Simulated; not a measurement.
TlBr:

```xyz
2
Lattice="3.9800 0.0000 0.0000 0.0000 3.9800 0.0000 0.0000 0.0000 3.9800" Properties=species:S:1:pos:R:3 pbc="T T T"
Tl    0.0000    0.0000    0.0000
Br    1.9900    1.9900    1.9900
```

| Property | Result |
| --- | --- |
| Program | unnamed code |
| Task | relaxation of cell and atoms |
| Functional | HF |
| Potentials or basis | built-in PAW |
| Cutoff | 420 eV (not typed: the program's choice for these potentials) |
| k mesh | 4 × 4 × 4 |
| Occupations | fermi-dirac, width 0.05 eV |
| Spin | no spin polarisation |

At the start: volume 31.52 Å³/atom.

Problem. Where does the relaxation end?

Solution. It ends after 8 steps and the volume is 40.68 Å³/atom (+29.0 %); space group Pm-3m (No. 221, to 0.05 Å).

Step by step:
```
step  energy change (eV)  largest force (eV/Å)  volume (Å³)
   1              0.0000                0.0000        63.04
   2             -0.2045                0.0000        72.79
   3             -0.2324                0.0000        77.78
   4             -0.2340                0.0000        80.26
   5             -0.2336                0.0000        80.74
   6             -0.2669                0.0000        80.74
   7             -0.2664                0.0000        81.36
   8             -0.2672                0.0000        81.36
```

Final structure:
```cif
data_structure
_symmetry_space_group_name_H-M 'P 1'
_symmetry_Int_Tables_number 1
_cell_length_a 4.3331
_cell_length_b 4.3331
_cell_length_c 4.3331
_cell_angle_alpha 90.000
_cell_angle_beta 90.000
_cell_angle_gamma 90.000
_cell_volume 81.36
loop_
_atom_site_label
_atom_site_type_symbol
_atom_site_fract_x
_atom_site_fract_y
_atom_site_fract_z
_atom_site_occupancy
Tl1 Tl 0.00000 0.00000 0.00000 1
Br1 Br 0.50000 0.50000 0.50000 1
```

Caveat: the volume moved by over 15 %; the plane-wave basis is chosen anew once the cell has moved, so the energies of steps on either side of that aren't comparable; the volume moved by +29 % from the deposited cell, more than functionals usually miss; the PAW data sets come from PBE, with cores solved anew for the run's functional, which leaves a small shift of forces and pressure.

Cost: the HF cell relaxation behind this (2 atoms in its input) took 4.9 min on 2 threads of Intel Xeon at 2.5 GHz (Skylake/Cascade Lake), with a peak memory of 1.1 GiB. The command was `dft run input.yaml --threads 2 --pin off --max-ram 5632MiB --backend cpu --events-out ev --progress --plain --runs-dir out`. The host was shared with other jobs. The program was a development build.
